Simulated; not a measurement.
Method: DFT PBE, scalar-relativistic, plane waves, PAW. Settings: cutoff 420 eV, Γ-centred meshes spaced at most about 0.3 Å⁻¹, and about 0.25 Å⁻¹ or finer for metals (2π included), Gaussian smearing. No spin polarisation.

All energies are static (0 K, no zero-point motion).

Two relaxed structures of P4Ru:

A.

```yaml
crystal:
  lattice:
    - [2.23874, -3.83433, 0.00000]
    - [2.23874, 3.83433, 0.00000]
    - [0.00000, 0.00000, 4.28992]
  atoms:
    - { symbol: P, position: [0.34624, 0.65376, 0.00000] }
    - { symbol: P, position: [0.65376, 0.34624, 0.00000] }
    - { symbol: P, position: [0.19919, 0.80081, 0.50000] }
    - { symbol: P, position: [0.80081, 0.19919, 0.50000] }
    - { symbol: Ru, position: [0.00000, 0.00000, 0.00000] }
```

B.

```yaml
crystal:
  lattice:
    - [0.00000, 4.15588, 4.15588]
    - [4.15588, 0.00000, 4.15588]
    - [4.15588, 4.15588, 0.00000]
  atoms:
    - { symbol: P, position: [0.15325, 0.15325, 0.15325] }
    - { symbol: P, position: [0.54026, 0.15325, 0.15325] }
    - { symbol: P, position: [0.15325, 0.15325, 0.54026] }
    - { symbol: P, position: [0.15325, 0.54026, 0.15325] }
    - { symbol: Ru, position: [0.00000, 0.00000, 0.00000] }
```

**Question.** Which form is favoured at zero pressure, and by what margin per atom?

**Answer.** A is lower, by 134 meV/atom. A has space group Cmmm (No. 65), 14.7 Å³/atom and no gap on its mesh; B has space group F-43m (No. 216), 28.7 Å³/atom and no gap. Counting P atoms around Ru (those within 1.25 times the shortest such distance or 1.15 times the sum of covalent radii), A has Ru 10 and B has Ru 4. A holds P–P bonds in all directions (shortest 2.36 Å); B holds P–P units of three or more atoms (shortest 2.27 Å). The denser one is the lower, and pressure would at first widen the difference. Even the lower one lies +0.09 eV/atom against the reference forms of the elements (uncorrected), so neither is stable at this level. Both come from invented guesses. The lowest form computed isn't among them: it has space group P-1 (No. 2), 15.8 Å³/atom, is reached from a Materials Project cell and lies 0.56 eV/atom below the best shown.

Cells relaxed within their symmetry can be saddle points. Some types were kept out of the candidates beforehand, so the set may lack a known form.
